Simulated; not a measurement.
Set up this calculation, as the native input.

```
Task                : Born charges and dielectric tensor
Functional          : PBE
Potentials or basis : all-electron PAW datasets made for the crystal
Cutoff              : 380 eV (chosen from the basis error)
k mesh              : 10 × 10 × 10
Occupations         : fixed
Spin                : no spin polarisation
```

Crystal: SiC (Moissanite 3C).

```xyz
2
Lattice="0.0000 2.1790 2.1790 2.1790 0.0000 2.1790 2.1790 2.1790 0.0000" Properties=species:S:1:pos:R:3 pbc="T T T"
Si    0.0000    0.0000    0.0000
C     3.2685    3.2685    3.2685
```

One way to write it, as run:

input.yaml

```yaml
crystal:
  lattice:
    - [0.0, 2.179, 2.179]
    - [2.179, 0.0, 2.179]
    - [2.179, 2.179, 0.0]
  atoms:
    - { symbol: Si, position: [0.0, 0.0, 0.0] }
    - { symbol: C, position: [0.75, 0.75, 0.75] }
kpoints:
  mp_grid: { grid: [10, 10, 10] }
scf:
  occupations: { method: fixed }
hamiltonian:
  xc: pbe
  pseudopotentials: { kind: all_electron, datasets: crystal }
output: {}
dielectric: {}
```

Potentials or basis: all-electron PAW datasets made for the crystal.

Launch:

```bash
$ dft run input.yaml --threads 1 --pin off --max-ram 3072MiB --backend cpu --events-out ev --progress --plain --runs-dir out
```

It gave:

The band gap on the k mesh is 1.36 eV, indirect (least direct gap 4.55 eV) and the electronic dielectric tensor (diagonal) is 6.98. The born charges (mean of the diagonal) is Si +2.71; C -2.71 e.

Caveat: the program warned that the printed levels may be off, so bands, gaps and densities of states are rough.

Wall time 70 s on 1 thread of Intel(R) Xeon(R) Processor @ 2.50GHz (Skylake/Cascade Lake), on a shared host, peak memory 0.76 GiB.
